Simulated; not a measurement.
# RbAu (Pm-3m): further runs

The runs below take RbAu through single point, equation of state, with PBE.

All numbers are computed with an electronic-structure code; they aren't measurements. Logs are shortened: lines on timing, memory, paths and dates and some standing lists are left out, and cuts for length are marked.

## Step 1: The crystal as given

The structure is cubic, space group Pm-3m (No. 221). The conventional cell has a = 4.098 Å, b = 4.098 Å, c = 4.098 Å, α = 90.00°, β = 90.00°, γ = 90.00°. Au (site symmetry m-3m) has 8 Rb at 3.55 Å as nearest neighbours. Rb (site symmetry m-3m) is surrounded by 8 Au at 3.55 Å.

## Step 2: Single point, PBE, 32.35 Å³/atom (volume scaled by 0.94)

File input.yaml:

```yaml
crystal:
  lattice:
    - [4.0143438735, 0.0, 0.0]
    - [0.0, 4.0143438735, 0.0]
    - [0.0, 0.0, 4.0143438735]
  atoms:
    - { symbol: Au, position: [0.0, 0.0, 0.0] }
    - { symbol: Rb, position: [0.5, 0.5, 0.5] }
hamiltonian:
  xc: pbe
  pseudopotentials: { kind: paw }
kpoints:
  mp_grid: { grid: [7, 7, 7] }
scf:
  occupations: { method: fermi_dirac, width: 0.05 }
output:
  forces: true
  stress: true
  eigenvalues: true
```

Potentials or basis: built-in PAW.

The run is started by

```bash
dft run input.yaml --threads 2 --pin off --max-ram 5632MiB --backend cpu --events-out ev --progress --plain --runs-dir out
```

Log:

```text
Warning: RAYON_NUM_THREADS=2 ignored (pool sized by the plan → 2); use --threads N
Engine: dft, x86_64-unknown-linux-gnu
Pseudopotentials: kind: paw
Pseudopotential: Au, paw, valence charge 19, recommended cutoff 420 eV (normal), Au.paw
Pseudopotential: Rb, paw, valence charge 9, recommended cutoff 420 eV (normal), Rb.paw
Functional definition: PBE
  parameter kappa = 0.804
  parameter beta = 0.06672455060314922
  exchange = pbe_x(kappa = kappa, mu = beta*pi^2/3)
  correlation = pbe_c(beta = beta)
Crystal: 2 atoms, lattice volume = 64.691 Å³
Basis set: ecut = 420 eV, 1237 PW (Γ), exchange–correlation on 54×54×54 points (8 copies of the dense FFT grid, shifted against one another)
Bands: 18, of which v1, the nominal top of the filled ones, is band 14 counted from 1 (13 counted from 0)
Symmetry: 48 space group operations
Space group: Pm-3m (ITA 221), of the structure as read, at distance tolerance 4.0e-5 Å
k-points: 20 of 343
Non-local potential: Au, projectors of the file, l = 0: 3, l = 1: 2, l = 2: 2, l = 3: 1
Non-local potential: Rb, projectors of the file, l = 0: 3, l = 1: 2, l = 2: 2
PAW form: soft (Blöchl's): semilocal exchange-correlation on the pseudo side does not see the compensation charge
PAW one-centre angular grid: Au, 590 points (default); XC on 64 Gauss nodes
PAW one-centre angular grid: Rb, 110 points (default); XC on 64 Gauss nodes
Initial density: superposition of atomic densities (neutral atoms: chi_scale 0, normalization atom), corrected by the library's trained network
Initial wavefunctions: pseudopotential atomic-orbital guess
Functional: x = pbe(κ = 0.804, μ = 0.2195149727645171), c = pbe(β = 0.06672455060314922)
SCF iter   1: F=—  HF=-16417.164567 eV  |F-HF|=—  |Δ(HF+E_count)|=         —  Δρ=1.13e-3  dr2=1.60e-3  ethr=1.77e-3  ⟨swp⟩=5.8  Hψ=1874  notcnv=0
preconditioner: auto → Resta (q_TF=auto, 2.373 Å⁻¹)  ε∞=5.1  [insulator: Δε(μ)=1.072 eV  Ē_g=9.651 eV  σ=0.050 eV  W_gap=1.00  n_scr=18 (ndim 8)  ℏωp=19.6 eV  f_vac=0.006  D(μ)=0.00/eV (n_scr^D=0)  ε∞_Penn≈5.1]
SCF iter   2: F=—  HF=-16417.166167 eV  |F-HF|=—  |Δ(HF+E_count)|=   1.60e-3  Δρ=4.20e-4  dr2=8.74e-5  ethr=5.71e-6  ⟨swp⟩=3.3  Hψ=896  notcnv=0
SCF iter   3: F=—  HF=-16417.166197 eV  |F-HF|=—  |Δ(HF+E_count)|=   3.00e-5  Δρ=2.00e-4  dr2=3.39e-5  ethr=3.12e-7  ⟨swp⟩=2.1  Hψ=556  notcnv=0
SCF iter   4: F=—  HF=-16417.166225 eV  |F-HF|=—  |Δ(HF+E_count)|=   2.74e-5  Δρ=4.06e-5  dr2=2.13e-6  ethr=1.21e-7  ⟨swp⟩=2.2  Hψ=538  notcnv=0
SCF iter   5: F=—  HF=-16417.166225 eV  |F-HF|=—  |Δ(HF+E_count)|=   4.39e-8  Δρ=1.27e-5  dr2=1.15e-7  ethr=7.62e-9  ⟨swp⟩=2.0  Hψ=506  notcnv=0
SCF iter   6: F=-16417.166225 eV  HF=-16417.166225 eV  |F-HF|=3.57e-10  |Δ(HF+E_count)|=   1.85e-7  Δρ=2.65e-6  dr2=7.40e-9  ethr=3.57e-10  ⟨swp⟩=6.0  Hψ=1560  notcnv=0
SCF 1 converged in 6 iterations: F = -16417.166225 eV  dr2 = 7.40e-9
SCF converged after 6 iterations
Free energy (F): -16417.166225 eV
Harris-Foulkes:  -16417.166225 eV  (|F-HF|=3.57e-10)
Internal energy: -16417.166224 eV  (E = F + TS)
E sigma→0 (E₀):  -16417.166224 eV
Entropy (-TS):   -0.000001 eV (-0.001 meV/atom)
Fermi energy:    8.040386 eV
--- Per-component energies (eV) ---
  E_band       = -470.374690
  E_kinetic    = 802.258808
  E_local      = -3374.343996  (includes V_loc(G=0)·N_el)
  E_nonlocal   = 246.352479
  E_hartree    = 1334.739417
  E_xc         = -359.526658
  E_vxc        = -413.073424  (∫ρ·V_xc dr)
  E_paw        = -12325.519355  (= ΣΔE_a)
  E_vpaw       = -401.053543  (= ΣTr[D̂ρ^β])
  E_aug_tail   = 0.001411  (compensation charges beyond the density's cutoff)
  E_ewald      = -2741.128329
  E_smearing   = -0.000001  (= −TS)
  E_closure    = -0.000000  (closes the sum)
  Σ components = -16417.166225   (vs F -16417.166225, Δ=0.00e0)
--- Forces (eV/Å), atoms counted from 1 ---
  atom   1  Au    -0.00000000    -0.00000000    -0.00000000
  atom   2  Rb    -0.00000000     0.00000000     0.00000000
  max |Σ_I F_I| component: 2.47e-31 eV/Å
--- Stress (GPa, compression-positive) ---
        2.183148       0.000000       0.000000
        0.000000       2.183148       0.000000
        0.000000       0.000000       2.183148
  P = ⅓ Tr σ = 2.1831 GPa (21.831 kbar)
--- Band table (eV; the first three rows and the last of 20) ---
  k-point 0: bands = ["-96.1268", "-47.5815", "-47.5815", "-47.5815", "-18.9843", "-2.9450", "-2.9450", "-2.9450", "3.9030", "4.7946", "4.7946", "5.3691", "5.3691", "5.3691", "12.7459", "12.7459", "14.6022", "14.6022"]
  k-point 1: bands = ["-96.1268", "-47.5818", "-47.5815", "-47.5815", "-18.9788", "-3.0532", "-2.9392", "-2.9392", "4.1741", "4.8162", "4.8903", "5.3570", "5.3570", "5.3769", "12.0687", "12.7274", "14.1611", "14.1611"]
  k-point 2: bands = ["-96.1268", "-47.5823", "-47.5815", "-47.5815", "-18.9664", "-3.2810", "-2.9262", "-2.9262", "4.7824", "4.8656", "5.2475", "5.3309", "5.3309", "5.3945", "10.2673", "12.6829", "13.4570", "13.4570"]
  k-point 19: bands = ["-96.1268", "-47.5825", "-47.5825", "-47.5825", "-18.9066", "-3.2728", "-3.2725", "-3.2725", "5.1528", "5.2033", "5.2033", "5.6051", "5.6051", "7.5029", "9.7471", "9.7471", "10.4772", "15.9403"]
```

Run time: 0.87 s. Hardware: 2 threads of Intel Xeon Platinum 8259CL at 2.50GHz (Skylake/Cascade Lake), shared host; peak memory 0.37 GiB.

Results:

| Quantity | Value |
| --- | --- |
| Free energy | -16417.1662 eV |
| Pressure | 2.2 GPa |
| Band gap on the k mesh | 1.06 eV, indirect (least direct gap 2.24 eV) |

Caveat: odd divisions of the mesh miss points on the zone boundary, where band edges often lie, so the gap on the mesh can be too wide; spin-orbit coupling is left out, which moves the levels of the heavy elements.

## Step 3: Single point, PBE, 33.03 Å³/atom (volume scaled by 0.96)

Changes to input.yaml since step 2:

```diff
@@ -2,5 +2,5 @@
   lattice:
-    - [4.0143438735, 0.0, 0.0]
-    - [0.0, 4.0143438735, 0.0]
-    - [0.0, 0.0, 4.0143438735]
+    - [4.0426148322, 0.0, 0.0]
+    - [0.0, 4.0426148322, 0.0]
+    - [0.0, 0.0, 4.0426148322]
   atoms:
@@ -19 +19,5 @@
   eigenvalues: true
+  write_density: true
+  write_potential: true
+  elf: true
+  volumetric_format: npy
```

Potentials or basis: built-in PAW.

The run is started by

```bash
dft run input.yaml --threads 2 --pin off --max-ram 5632MiB --backend cpu --events-out ev --progress --plain --runs-dir out
```

It took 1.1 s on 2 threads of Intel Xeon Platinum 8259CL at 2.50GHz (Skylake/Cascade Lake), shared host; peak memory 0.38 GiB.

The run converged. Its results:

| Item | Value |
| --- | --- |
| Free energy | -16417.1831 eV |
| Pressure | 1.7 GPa |
| Band gap on the k mesh | 1.07 eV, indirect (least direct gap 2.28 eV) |

Caveat: odd divisions of the mesh miss points on the zone boundary, where band edges often lie, so the gap on the mesh can be too wide; spin-orbit coupling is left out, which moves the levels of the heavy elements.

## Step 4: Single point, PBE, 33.72 Å³/atom (volume scaled by 0.98)

File input.yaml:

```yaml
crystal:
  lattice:
    - [4.0704958156, 0.0, 0.0]
    - [0.0, 4.0704958156, 0.0]
    - [0.0, 0.0, 4.0704958156]
  atoms:
    - { symbol: Au, position: [0.0, 0.0, 0.0] }
    - { symbol: Rb, position: [0.5, 0.5, 0.5] }
hamiltonian:
  xc: pbe
  pseudopotentials: { kind: paw }
kpoints:
  mp_grid: { grid: [7, 7, 7] }
scf:
  occupations: { method: fermi_dirac, width: 0.05 }
output:
  forces: true
  stress: true
  eigenvalues: true
```

The run is started by

```bash
dft run input.yaml --threads 2 --pin off --max-ram 5632MiB --backend cpu --events-out ev --progress --plain --runs-dir out
```

Run time: 0.87 s. Hardware: 2 threads of Intel Xeon Platinum 8259CL at 2.50GHz (Skylake/Cascade Lake), shared host; peak memory 0.38 GiB.

Results (log left out):

| Item | Value |
| --- | --- |
| Free energy | -16417.1963 eV |
| Pressure | 1.3 GPa |
| Band gap on the k mesh | 1.09 eV, indirect (least direct gap 2.31 eV) |

Caveat: odd divisions of the mesh miss points on the zone boundary, where band edges often lie, so the gap on the mesh can be too wide; spin-orbit coupling is left out, which moves the levels of the heavy elements.

## Step 5: Single point, PBE, 34.41 Å³/atom

Changes to input.yaml since step 4:

```diff
@@ -2,5 +2,5 @@
   lattice:
-    - [4.0704958156, 0.0, 0.0]
-    - [0.0, 4.0704958156, 0.0]
-    - [0.0, 0.0, 4.0704958156]
+    - [4.098, 0.0, 0.0]
+    - [0.0, 4.098, 0.0]
+    - [0.0, 0.0, 4.098]
   atoms:
@@ -19 +19,5 @@
   eigenvalues: true
+  write_density: true
+  write_potential: true
+  elf: true
+  volumetric_format: npy
```

The run is started by

```bash
dft run input.yaml --threads 2 --pin off --max-ram 5632MiB --backend cpu --events-out ev --progress --plain --runs-dir out
```

Run time: 1.2 s. Hardware: 2 threads of Intel Xeon Platinum 8259CL at 2.50GHz (Skylake/Cascade Lake), shared host; peak memory 0.38 GiB.

The run converged. Its results:

```
Free energy            : -16417.2063 eV
Pressure               : 1.0 GPa
Band gap on the k mesh : 1.10 eV, indirect (least direct gap 2.34 eV)
```

Caveat: odd divisions of the mesh miss points on the zone boundary, where band edges often lie, so the gap on the mesh can be too wide; spin-orbit coupling is left out, which moves the levels of the heavy elements.

## Step 6: Single point, PBE, 35.10 Å³/atom (volume scaled by 1.02)

Changes to input.yaml since step 5:

```diff
@@ -2,5 +2,5 @@
   lattice:
-    - [4.098, 0.0, 0.0]
-    - [0.0, 4.098, 0.0]
-    - [0.0, 0.0, 4.098]
+    - [4.1251398638, 0.0, 0.0]
+    - [0.0, 4.1251398638, 0.0]
+    - [0.0, 0.0, 4.1251398638]
   atoms:
```

Potentials or basis: built-in PAW.

The run is started by

```bash
dft run input.yaml --threads 2 --pin off --max-ram 5632MiB --backend cpu --events-out ev --progress --plain --runs-dir out
```

It took 1.2 s on 2 threads of Intel Xeon Platinum 8259CL at 2.50GHz (Skylake/Cascade Lake), shared host; peak memory 0.36 GiB.

The run converged. Its results:

| Quantity | Value |
| --- | --- |
| Free energy | -16417.2135 eV |
| Pressure | 0.7 GPa |
| Band gap on the k mesh | 1.11 eV, indirect (least direct gap 2.38 eV) |

Caveat: odd divisions of the mesh miss points on the zone boundary, where band edges often lie, so the gap on the mesh can be too wide; spin-orbit coupling is left out, which moves the levels of the heavy elements.

## Step 7: Single point, PBE, 35.79 Å³/atom (volume scaled by 1.04)

File input.yaml:

```yaml
crystal:
  lattice:
    - [4.1519272369, 0.0, 0.0]
    - [0.0, 4.1519272369, 0.0]
    - [0.0, 0.0, 4.1519272369]
  atoms:
    - { symbol: Au, position: [0.0, 0.0, 0.0] }
    - { symbol: Rb, position: [0.5, 0.5, 0.5] }
hamiltonian:
  xc: pbe
  pseudopotentials: { kind: paw }
kpoints:
  mp_grid: { grid: [7, 7, 7] }
scf:
  occupations: { method: fermi_dirac, width: 0.05 }
output:
  forces: true
  stress: true
  eigenvalues: true
```

The run is started by

```bash
dft run input.yaml --threads 2 --pin off --max-ram 5632MiB --backend cpu --events-out ev --progress --plain --runs-dir out
```

It took 0.92 s on 2 threads of Intel Xeon Platinum 8259CL at 2.50GHz (Skylake/Cascade Lake), shared host; peak memory 0.38 GiB.

It converged, with:

```yaml
Free_energy: -16417.2181 eV
Pressure: 0.4 GPa
Band_gap_on_the_k_mesh: 1.13 eV, indirect (least direct gap 2.40 eV)
```

Caveat: odd divisions of the mesh miss points on the zone boundary, where band edges often lie, so the gap on the mesh can be too wide; spin-orbit coupling is left out, which moves the levels of the heavy elements.

## Step 8: Single point, PBE, 36.47 Å³/atom (volume scaled by 1.06)

Changes to input.yaml since step 7:

```diff
@@ -2,5 +2,5 @@
   lattice:
-    - [4.1519272369, 0.0, 0.0]
-    - [0.0, 4.1519272369, 0.0]
-    - [0.0, 0.0, 4.1519272369]
+    - [4.1783733463, 0.0, 0.0]
+    - [0.0, 4.1783733463, 0.0]
+    - [0.0, 0.0, 4.1783733463]
   atoms:
```

The run is started by

```bash
dft run input.yaml --threads 2 --pin off --max-ram 5632MiB --backend cpu --events-out ev --progress --plain --runs-dir out
```

It took 0.95 s on 2 threads of Intel Xeon Platinum 8259CL at 2.50GHz (Skylake/Cascade Lake), shared host; peak memory 0.38 GiB.

The run converged. Its results:

* Free energy: -16417.2203 eV
* Pressure: 0.1 GPa
* Band gap on the k mesh: 1.14 eV, indirect (least direct gap 2.40 eV)

Caveat: odd divisions of the mesh miss points on the zone boundary, where band edges often lie, so the gap on the mesh can be too wide; spin-orbit coupling is left out, which moves the levels of the heavy elements.

## Step 9: Equation of state, PBE

Potentials or basis: built-in PAW.

No new run: the results of the series are fitted here.

Results:

```yaml
Equilibrium_volume: "36.89 Å³/atom (rough: see the caveat)"
Bulk_modulus: 12.1 GPa (rough)
```

Energy against volume, from the lowest point:
```csv
volume (Å³/atom),energy (meV/atom)
32.345,27.04
33.034,18.63
33.722,12.01
34.410,7.00
35.098,3.42
35.786,1.13
36.475,0.00
```

Caveat: the minimum lies near or beyond the end of the volumes run.
